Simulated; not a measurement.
A 5-atom cell of KMgH3 started from a crystallographic database with hydrogen sites as listed was relaxed with 4 functionals in a PAW code, cell and atoms free, the symmetry of the start kept (meshes: PBE 6×6×6, r2SCAN 6×6×6, PBEsol 6×6×6, LDA 6×6×6). (Simulation; spin polarisation is off.)

The LDA result:
```cif
data_structure
_symmetry_space_group_name_H-M 'Pm-3m'
_symmetry_Int_Tables_number 221
_cell_length_a 3.9127
_cell_length_b 3.9127
_cell_length_c 3.9127
_cell_angle_alpha 90.000
_cell_angle_beta 90.000
_cell_angle_gamma 90.000
_cell_volume 59.90
loop_
_atom_site_label
_atom_site_type_symbol
_atom_site_symmetry_multiplicity
_atom_site_Wyckoff_symbol
_atom_site_fract_x
_atom_site_fract_y
_atom_site_fract_z
_atom_site_occupancy
K1 K 1 a 0.00000 0.00000 0.00000 1
Mg1 Mg 1 b 0.50000 0.50000 0.50000 1
H1 H 3 c 0.00000 0.50000 0.50000 1
```

Space group Pm-3m (No. 221), cubic; a = 3.913 Å in the conventional setting, 11.98 Å³ an atom. K has 12 H at 2.77 Å; Mg has 6 H at 1.96 Å; H has 2 Mg at 1.96 Å and 4 K at 2.77 Å.

Problem. Order the functionals by the relaxed volume, smallest first.
A. r2SCAN
B. PBEsol
C. PBE
D. LDA

Solution. D (11.98 Å³/atom), B (12.57 Å³/atom), A (12.72 Å³/atom), C (13.04 Å³/atom).

Problem. How does the cell change with PBEsol?

Solution. a = 3.975 Å; the volume differs by +4.9 % from LDA's. K has 12 H at 2.81 Å; Mg has 6 H at 1.99 Å; H has 2 Mg at 1.99 Å and 4 K at 2.81 Å.

Problem. How does the cell change with PBE?

Solution. a = 4.025 Å; the volume differs by +8.9 % from LDA's. K has 12 H at 2.85 Å; Mg has 6 H at 2.01 Å; H has 2 Mg at 2.01 Å and 4 K at 2.85 Å.

Problem. Held at the r2SCAN cell, what mean stress do LDA and PBE find, and does its sign point to their own minimum?

Solution. Yes. LDA -2.19 GPa, and its relaxed volume is -5.8 % from r2SCAN's; PBE +0.86 GPa, and its relaxed volume is +2.5 % from r2SCAN's. Compression counts positive, so a positive stress asks for a larger cell.

Wall-clock times with 5 atoms in the input: LDA single point, 0.75 s; PBE band structure, 1.2 s; PBE relaxation, 1.2 s; PBEsol relaxation, 1.7 s; LDA relaxation, 3 s; r2SCAN relaxation, 4.3 s. They ran on 2 threads of AMD EPYC 7R13 (Zen 3). Launch command: `dft run input.yaml --threads 2 --pin off --max-ram 20275MiB --backend cpu --events-out ev --progress --plain --runs-dir out`. The times give a sense of scale, and aren't a controlled comparison. The hosts were shared, and the program was a development build.
